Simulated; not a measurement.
**Electric field gradients in SnAu₅**

The calculation used DFT LDA, scalar-relativistic, plane waves, PAW. Settings: 420 eV plane-wave cutoff, Γ-centred 12×12×12 mesh, Fermi-Dirac smearing of 0.15 eV. No spin polarisation.

Relaxed structure:
```xyz
6
Lattice="2.5231 1.4567 4.7390 -2.5231 1.4567 4.7390 0.0000 -2.9134 4.7390" Properties=species:S:1:pos:R:3 pbc="T T T"
Sn    0.0000    0.0000    0.0000
Au    0.0000    0.0000    9.5304
Au    0.0000    0.0000    4.6865
Au    0.8255   -1.4297    7.1085
Au    0.8255    1.4297    7.1085
Au   -1.6509    0.0000    7.1085
```

In a metal these results depend on the k mesh and the smearing. Spin–orbit coupling is left out, which matters for gradients at heavy nuclei.

Question: Give V_zz (10²¹ V/m²) and the asymmetry η at each distinct site.

Answer:
```tsv
atom	V_zz	η
Sn (atom 1)	-0.598	0.00
Au (atom 2)	-9.01	0.00
Au (atom 4)	9.75	0.02
```

Cost: 1 run of about 0.62 core-minutes, on Intel Xeon 6975P-C (Granite Rapids) (shared hosts).